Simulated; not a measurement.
Task: a band structure of SiO2, space group P3_121, with the program's Python interface. Give the script and its output. Use: PBE, PAW, the default cutoff (420 eV here), 6×6×4 k-points, fixed occupations.

```
Si O
1.0
     4.91580    0.00000    0.00000
    -2.45790    4.25721    0.00000
     0.00000    0.00000    5.40910
Si O
3 6
Direct
  0.53030 0.00000 0.33333
  0.00000 0.53030 0.66667
  0.46970 0.46970 0.00000
  0.14620 0.41420 0.88100
  0.58580 0.73200 0.21433
  0.26800 0.85380 0.54767
  0.41420 0.14620 0.11900
  0.73200 0.58580 0.78567
  0.85380 0.26800 0.45233
```

`sio2.py`:
```python
"""Bands of SiO2 along a path through the zone."""

import warnings

import dft
import numpy as np
from pymatgen.core import Structure
from scipy.ndimage import map_coordinates

params = {
    "xc": "PBE",
    "kmesh": (6, 6, 4),
    "smearing": "fixed",
    "extra_bands": 10,
}

warnings.simplefilter("ignore", dft.DeckWarning)

lattice = dft.Lattice.of(
    (4.9158, 0.0, 0.0),
    (-2.4579, 4.257208, 0.0),
    (0.0, 0.0, 5.4091),
)
sites = [
    ("Si", (0.5303, 0.0, 1 / 3)),
    ("Si", (0.0, 0.5303, 2 / 3)),
    ("Si", (0.4697, 0.4697, 0.0)),
    ("O", (0.1462, 0.4142, 0.881)),
    ("O", (0.5858, 0.732, 0.214333)),
    ("O", (0.268, 0.8538, 0.547667)),
    ("O", (0.4142, 0.1462, 0.119)),
    ("O", (0.732, 0.5858, 0.785667)),
    ("O", (0.8538, 0.268, 0.452333)),
]
xtal = dft.Crystal(lattice=lattice)
for symbol, position in sites:
    xtal = xtal.atom(symbol, position)

# vertices of the path, as fractions of the reciprocal vectors
path = [
    ("G", (0.0, 0.0, 0.0)),
    ("M", (0.5, 0.0, 0.0)),
    ("K", (0.33333, 0.33333, 0.0)),
    ("G", (0.0, 0.0, 0.0)),
    ("A", (0.0, 0.0, 0.5)),
    ("L", (0.5, 0.0, 0.5)),
]
calculation = (
    xtal.calculation()
    .functional(params["xc"])
    .kpoints(*params["kmesh"])
    .occupations(params["smearing"])
    .band_structure([point for _, point in path], intervals=8)
    .scf(extra_bands=params["extra_bands"])
    .density()
    .potential()
)
planned = calculation.session().plan(threads=1)
facts = planned.describe()
print("plan:", facts["n_bands"], "bands,", len(facts["kpoints_frac"]), "k-points, plane waves", facts["n_pw_range"], "grid", facts["fft_dense"])
res = planned.execute()
summary = res.report

energy = summary["free_energy_ev"]
print("F of the SiO2 cell: {:.6f} eV = {:.6f} Ry = {:.6f} Ha".format(energy, energy / 13.605693, energy / 27.211386))
print("Fermi level {:.4f} eV, {} k-points, {} symmetry operations".format(summary["fermi_energy_ev"], summary["n_kpoints"], summary["n_symmetry_ops"]))

final = Structure(res.lattice.cell_ang, [s.symbol for s in res.lattice.sites], [s.position_frac for s in res.lattice.sites])
# the grid holds the pseudo-density, which differs from the true one inside the cores
rho = res.density()
total = sum(channel.density_e_per_ang3 for channel in rho.channels[:2])
grid_cell = np.asarray(rho.fft_grid_basis) @ res.lattice.cell_ang
partner = min(final.get_neighbors(final[0], 5.0), key=lambda n: n.nn_distance)
line = np.linspace(final[0].coords, partner.coords, 11)
points = (line @ np.linalg.inv(grid_cell)) * rho.dims
values = map_coordinates(total, points.T, order=3, mode="grid-wrap")
print(f"from {final[0].specie} to {partner.specie}, {partner.nn_distance:.3f} A")
for t, value in zip(np.linspace(0, partner.nn_distance, 11), values):
    print(f"{t:7.3f} A  {value:9.4f} e/A^3")

v = res.potential()
line = v.v_es_ev.mean(axis=(0, 1))
print("planar mean of the electrostatic potential along the third grid axis (eV):")
print(np.round(line[:: max(len(line) // 12, 1)], 3))

bands = res.band_structure()
fermi = bands.fermi_energy_ev
print(f"zero of the bands: {fermi:.3f} eV, the Fermi level found on the SCF mesh")
levels = bands.channels[0].eigenvalues_ev - fermi
filled = round(summary["n_electrons"]) // 2
valence, conduction = levels[:, filled - 1], levels[:, filled]
print("k (fractions)              top valence  bottom conduction (eV)")
for k, lo, hi in zip(bands.kpoints_frac, valence, conduction):
    print(f"{k[0]:7.3f} {k[1]:7.3f} {k[2]:7.3f} {lo:12.3f} {hi:13.3f}")
print(f"on this path: least direct gap {np.min(conduction - valence):.3f} eV, least gap {conduction.min() - valence.max():.3f} eV")
```

```console
$ python sio2.py
plan: 34 bands, 24 k-points, plane waves [2190, 2240] grid [36, 36, 40]
F of the SiO2 cell: -5322.120281 eV = -391.168629 Ry = -195.584315 Ha
Fermi level 2.5350 eV, 24 k-points, 6 symmetry operations
from Si to O, 1.607 A
  0.000 A     0.0555 e/A^3
  0.161 A     0.0779 e/A^3
  0.321 A     0.1828 e/A^3
  0.482 A     0.4185 e/A^3
  0.643 A     0.7748 e/A^3
  0.804 A     1.2723 e/A^3
  0.964 A     2.0827 e/A^3
  1.125 A     3.6055 e/A^3
  1.286 A     5.5629 e/A^3
  1.447 A     7.1152 e/A^3
  1.607 A     7.7527 e/A^3
planar mean of the electrostatic potential along the third grid axis (eV):
[2.015 1.803 1.936 1.893 1.753 1.696 1.894 1.923 1.747 1.991 1.85  1.945
 1.892 1.837]
zero of the bands: 2.535 eV, the Fermi level found on the SCF mesh
k (fractions)              top valence  bottom conduction (eV)
  0.000   0.000   0.000       -0.314         5.995
  0.062   0.000   0.000       -0.298         6.059
  0.125   0.000   0.000       -0.259         6.241
  0.188   0.000   0.000       -0.206         6.523
  0.250   0.000   0.000       -0.152         6.881
  0.312   0.000   0.000       -0.104         7.283
  0.375   0.000   0.000       -0.067         7.699
  0.438   0.000   0.000       -0.044         8.075
  0.500   0.000   0.000       -0.036         8.263
  0.479   0.042   0.000       -0.034         8.276
  0.458   0.083   0.000       -0.030         8.313
  0.437   0.125   0.000       -0.023         8.374
  0.417   0.167   0.000       -0.016         8.456
  0.396   0.208   0.000       -0.010         8.557
  0.375   0.250   0.000       -0.004         8.672
  0.354   0.292   0.000       -0.001         8.799
  0.333   0.333   0.000        0.000         8.933
  0.292   0.292   0.000       -0.006         8.576
  0.250   0.250   0.000       -0.025         8.119
  0.208   0.208   0.000       -0.060         7.622
  0.167   0.167   0.000       -0.112         7.130
  0.125   0.125   0.000       -0.176         6.682
  0.083   0.083   0.000       -0.242         6.319
  0.042   0.042   0.000       -0.293         6.079
  0.000   0.000   0.000       -0.314         5.995
  0.000   0.000   0.062       -0.253         6.036
  0.000   0.000   0.125       -0.186         6.154
  0.000   0.000   0.188       -0.129         6.344
  0.000   0.000   0.250       -0.095         6.594
  0.000   0.000   0.312       -0.086         6.892
  0.000   0.000   0.375       -0.106         7.226
  0.000   0.000   0.438       -0.100         7.582
  0.000   0.000   0.500       -0.091         7.947
  0.062   0.000   0.500       -0.098         7.974
  0.125   0.000   0.500       -0.115         8.053
  0.188   0.000   0.500       -0.134         8.178
  0.250   0.000   0.500       -0.150         8.339
  0.312   0.000   0.500       -0.164         8.524
  0.375   0.000   0.500       -0.177         8.712
  0.438   0.000   0.500       -0.187         8.860
  0.500   0.000   0.500       -0.190         8.919
on this path: least direct gap 6.289 eV, least gap 5.995 eV
```

Caveats:
- Absolute energies stand on the zero of these potentials, so only differences at equal settings mean something. A total without «per atom» is that of the cell as typed.
- Semilocal gaps usually lie well under measured ones.
- With fixed filling the reported Fermi level is the top filled level among the k-points of the SCF.
- Only differences from the Fermi energy are physical; the zero of the scale is a convention.
- The fields are valence quantities on the plane-wave grid; their values near the nuclei depend on the potentials.
- The structure is a deposited one; some such entries were measured under pressure or heat, so a shift against it needn't be the functional's error alone.
- Levels are Kohn-Sham eigenvalues on this mesh.
- The whole script took 14 s on 1 thread of Intel(R) Xeon(R) Processor @ 2.30GHz (shared host), peak memory 0.56 GiB.
